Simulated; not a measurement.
MnSe:

```
Se Mn
1.0
     0.00000    2.73429    2.73429
     2.73429    0.00000    2.73429
     2.73429    2.73429    0.00000
Se Mn
1 1
Direct
  0.50000 0.50000 0.50000
  0.00000 0.00000 0.00000
```

The cell is a database's computed one.

```yaml
Program: an electronic-structure code
Task: relaxation of cell and atoms
Functional: PBEsol
Potentials_or_basis: all-electron LAPW, scalar-relativistic
Basis_error_allowed: 0.001 eV/atom
k_mesh: 8 × 8 × 8
Occupations: fermi-dirac, width 0.05 eV
Spin: collinear spin, ferromagnetic start
Starting_moments: "[0.0, 4.0] μB"
```

At the start: volume 20.44 Å³/atom.

Problem. Where does the relaxation end?

Solution. Over 5 steps the energy falls by 42.5 meV/atom and the volume is 18.35 Å³/atom (-10.2 %); space group Fm-3m (No. 225, to 0.05 Å); moment 4.53 μB per cell.

The path:
```
step  energy change (eV)  largest force (eV/Å)  volume (Å³)
   1              0.0000                0.0000        40.89
   2             -0.0834                0.0000        36.11
   3             -0.0850                0.0000        36.65
   4             -0.0850                0.0000        36.71
   5             -0.0850                0.0000        36.71
```

Final structure:
```yaml
crystal:
  lattice:
    - [0.00000, 2.63780, 2.63780]
    - [2.63780, 0.00000, 2.63780]
    - [2.63780, 2.63780, 0.00000]
  atoms:
    - { symbol: Se, position: [0.50000, 0.50000, 0.50000] }
    - { symbol: Mn, position: [0.00000, 0.00000, 0.00000] }
```

Caveat: a cell with one magnetic atom can't hold antiferromagnetic order, which such compounds often take.

Time and hardware: the PBEsol cell relaxation behind this (2 atoms in its input) took 10 s (wall time) on 2 threads of AMD EPYC 9R45 (Zen 5), with a peak memory of 0.46 GiB. The command was `dft run input.yaml --threads 2 --pin off --max-ram 6144MiB --backend cpu --events-out ev --progress --plain --runs-dir out`. The host was shared, and the program was a development build.
